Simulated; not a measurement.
One structure, 3 elements: TiPt, ZrPt, HfPt

Plane-wave DFT with scalar-relativistic PAW potentials, cutoff 420 eV, Γ-centred meshes chosen by cell and gap, Gaussian smearing with energies taken to zero width. Every cell was relaxed (cell and atoms) in a run of its own, within the symmetry of its start. Functional: PBEsol.

All members share space group Pm-3m and the same sites; only the element on one set of sites changes (Ti, Zr, Hf). Members needn't be the stable form of their composition. Energies over the elements, where given, are against the elements' standard states in the same functional (H₂, N₂, O₂ and halogens uncorrected, Hg as a solid). The first member:

Space group Pm-3m (No. 221). a = 3.140 Å, b = 3.140 Å, c = 3.140 Å, α = 90.00°, β = 90.00°, γ = 90.00°
```
atom site symmetry x y z
  Ti    1b m-3m  0.5000  0.5000  0.5000
  Pt    1a m-3m  0.0000  0.0000  0.0000
```

```csv
compound,V (Å³/atom),a (Å),energy over elements (eV/atom)
TiPt,15.48,3.140,-0.784
HfPt,17.86,3.293,-0.943
```

**Question.** Predict the member with Zr.

**Answer.** V (Å³/atom) 18.20, a (Å) 3.314, energy over elements (eV/atom) -0.911. Interpolating linearly in period between Ti and Hf would give 16.67 Å³/atom (8.4 % too small), with -0.864 eV/atom over the elements. Over the whole series the volume has no steady trend down the group (least for Ti); all are metallic on the mesh; binding against the elements strengthens. Hf is no larger than Zr here (17.86 against 18.20 Å³/atom), as one expects from the lanthanide contraction and relativistic shrinking of 6s.

Spin-orbit coupling is left out, which matters for the bands of heavy elements.

Timing: 7 timed runs behind this took 1.2 to 20 s of wall time each (median 14 s), on 1 to 4 threads of Arm Neoverse V1 (where recorded). Launch command of the longest: `dft run input.yaml --threads 1 --pin off --max-ram 2560MiB --backend cpu --events-out ev --progress --plain --runs-dir out`. Some hosts were shared, so the times are rough. The program was a development build.
